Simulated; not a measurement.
Relax this structure to zero stress and force, keeping its symmetry:

Space group Pm-3m (No. 221). a = 4.747 Å, b = 4.747 Å, c = 4.747 Å, α = 90.00°, β = 90.00°, γ = 90.00°
```json
{"atom": "In", "site": "3c", "symmetry": "4/mm.m", "x": "0.5000", "y": "0.5000", "z": "0.0000"}
{"atom": "Sb", "site": "1a", "symmetry": "m-3m", "x": "0.0000", "y": "0.0000", "z": "0.0000"}
```

Theory: DFT PBE, scalar-relativistic, plane waves, PAW.

Cutoff 420 eV; k points 10×10×10 on the computed 4-atom cell (Γ-centred); Gaussian smearing, width 0.10 eV; no spin polarisation.

**Question.** What does it relax to?

**Answer.** The volume rises by 1.53 Å³/atom to 28.27 Å³/atom, and the energy falls by 10.3 meV/atom. Final structure:
```cif
data_structure
_symmetry_space_group_name_H-M 'Pm-3m'
_symmetry_Int_Tables_number 221
_cell_length_a 4.8359
_cell_length_b 4.8359
_cell_length_c 4.8359
_cell_angle_alpha 90.000
_cell_angle_beta 90.000
_cell_angle_gamma 90.000
_cell_volume 113.09
loop_
_atom_site_label
_atom_site_type_symbol
_atom_site_symmetry_multiplicity
_atom_site_Wyckoff_symbol
_atom_site_fract_x
_atom_site_fract_y
_atom_site_fract_z
_atom_site_occupancy
In1 In 3 c 0.50000 0.50000 0.00000 1
Sb1 Sb 1 a 0.00000 0.00000 0.00000 1
```

Cost: 1 run of about 0.32 core-minutes, on AMD EPYC 9R45 (Zen 5) (shared hosts).